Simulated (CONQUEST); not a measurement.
SbAs under changes of volume

One of the cells (26.599 Å³/atom); the others are scaled copies at fixed shape and fractional positions:

```xyz
12
Lattice="4.0654 0.0000 0.0000 0.0000 7.0415 0.0000 0.0000 0.0000 11.1498" Properties=species:S:1:pos:R:3 pbc="T T T"
Sb    0.0000    0.0000    2.5544
Sb    0.0000    2.3472    9.9876
Sb    0.0000    4.6944    6.2710
Sb    2.0327    1.1736    6.2710
Sb    2.0327    3.5208    2.5544
Sb    2.0327    5.8679    9.9876
As    0.0000    0.0000    8.5954
As    0.0000    2.3472    4.8788
As    0.0000    4.6944    1.1622
As    2.0327    1.1736    1.1622
As    2.0327    3.5208    8.5954
As    2.0327    5.8679    4.8788
```

The cell is a database's computed one.

```yaml
Program: CONQUEST 1.3
Functional: PBE
Potentials_or_basis: PseudoDojo NC PBE, SZP, grid of 40 × 72 × 108 points
k_mesh: 7 × 4 × 3
Occupations: fermi-dirac, width 0.05 eV
Spin: no spin polarisation
```

| volume (Å³/atom) | energy over the lowest point (meV/atom) | pressure (GPa) |
| --- | --- | --- |
| 25.003 | 88.16 | 9.2 |
| 25.535 | 60.78 | 7.4 |
| 26.067 | 38.98 | 5.7 |
| 26.599 | ? | ? |
| 27.131 | 10.85 | 2.8 |
| 27.663 | 3.55 | 1.6 |
| 28.194 | 0.00 | 0.5 |

Task: What does the run at 26.599 Å³/atom give?

Result: Energy over the lowest point 22.47 meV/atom; pressure 4.2 GPa.

Worked out: A Birch-Murnaghan fit of order 3 (a polynomial in V^(-2/3)) to the other rows has its minimum at 28.45 Å³/atom, just outside them, with B0 = V·E''(V) = 55 GPa and B' = 4.1 at fixed shape and positions, which overstates the stiffness. It gives 22.58 meV/atom at 26.599 Å³/atom, against the run's 22.47, and -dE/dV = 4.2 GPa, against 4.2.

Energies are extrapolated to zero smearing.

Caveats: the atomic basis is small; the real-space grid is too coarse here: the forces don't sum to zero and aren't listed, and the energy moves when atoms move against the grid; the basis of atomic orbitals isn't converged, which shifts pressures, moduli and gaps.

Timing: 7 timed runs behind this (PBE equation of state) took 57 to 61 s of wall time each (median 58 s), on one thread of AMD EPYC 9R45 (Zen 5). Launch command: `OMP_NUM_THREADS=1 Conquest`. The hosts were shared with other jobs.
